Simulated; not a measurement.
EuMg2Bi2: single point with PBE

The system is EuMg2Bi2.

```
CELL_PARAMETERS angstrom
4.77160 0.00000 0.00000
-2.38580 4.13233 0.00000
0.00000 0.00000 7.83650
ATOMIC_POSITIONS crystal
Bi 0.33333 0.66667 0.75008
Bi 0.66667 0.33333 0.24992
Eu 0.00000 0.00000 0.00000
Mg 0.33333 0.66667 0.37240
Mg 0.66667 0.33333 0.62760
```

```json
{"Program": "unnamed code", "Task": "single point", "Functional": "PBE", "Potentials or basis": "built-in PAW", "Cutoff": "420 eV (not typed: the program's choice for these potentials)", "k mesh": "6 × 6 × 3", "Occupations": "fermi-dirac, width 0.05 eV", "Spin": "collinear spin, ferromagnetic start", "Starting moments": "[0.0, 0.0, 5.2, 0.0, 0.0] μB", "Fixed moment": "5.2 μB"}
```

The pressure is 1.0 GPa, the largest force is 0.372 eV/Å and the net moment is 5.20 μB per cell. The absolute moment is 7.73 μB per cell. The site moments are Bi -0.13; Eu +6.46; Mg -0.08 μB.

Forces on the atoms (eV/Å):
```
Bi   0.000  0.000  0.372
Bi   0.000  0.000 -0.372
Eu   0.000  0.000  0.000
Mg   0.000  0.000 -0.135
Mg   0.000  0.000  0.135
```

Stress tensor (GPa, compression positive):
```
1.27 0.00 0.00
0.00 1.27 0.00
0.00 0.00 0.61
```

Run time: 28 s on 2 threads of Arm Neoverse N1, on a shared host, peak memory 0.54 GiB.

Caveat: the total moment is fixed, so each spin has its own Fermi level; the thresholds are loose for stress. The state reached can hang on the start; a lower one may exist.
